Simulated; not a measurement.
**Fe: the effect of starting spin order**

Crystal: Fe.

```
Fe
1.0
     2.41537    0.00000    0.00000
     1.20126    2.35867    0.00000
     0.00726   -0.00016    4.27309
Fe
2
Direct
  0.13700 0.22948 0.25000
  0.86300 0.77052 0.75000
```

This isn't the form of Fe at room conditions, which is bcc.

Alike in all runs:

```yaml
Program: an electronic-structure code
Task: single point
Functional: PBEsol
Potentials_or_basis: built-in PAW
Cutoff: "420 eV (not typed: the program's choice for these potentials)"
k_mesh: 12 × 11 × 6
Occupations: fermi-dirac, width 0.05 eV
```

| starting spin order | spin | starting moments | energy over the lowest run (meV/atom) | final net moment (μB) | final largest site moment (μB) |
| --- | --- | --- | --- | --- | --- |
| spin off | no spin polarisation | - | ? | ? | ? |
| fm | collinear spin, ferromagnetic start | [3.0, 3.0] μB | 0.0 | 5.00 | 2.51 |
| random | collinear spin, random start | [-2.74, -1.63] μB | 0.0 | -5.00 | 2.51 |
| ferromagnetic start, larger moments | collinear spin, ferromagnetic start | [4.5, 4.5] μB | 0.0 | 5.00 | 2.51 |

Task: What does the run with starting spin order spin off give?

Result: Energy over the lowest run 246.6 meV/atom; final net moment 0.00 μB; final largest site moment 0.00 μB.

Cost: 4 timed runs behind this (PBEsol single point; inputs of 2 atoms) took 4.3 to 60 s of wall time each, on 2 threads of Arm Neoverse V2. Launch command: `dft run input.yaml --threads 2 --pin off --max-ram 5632MiB --backend cpu --events-out ev --progress --plain --runs-dir out`. The hosts were shared, and the program was a development build.
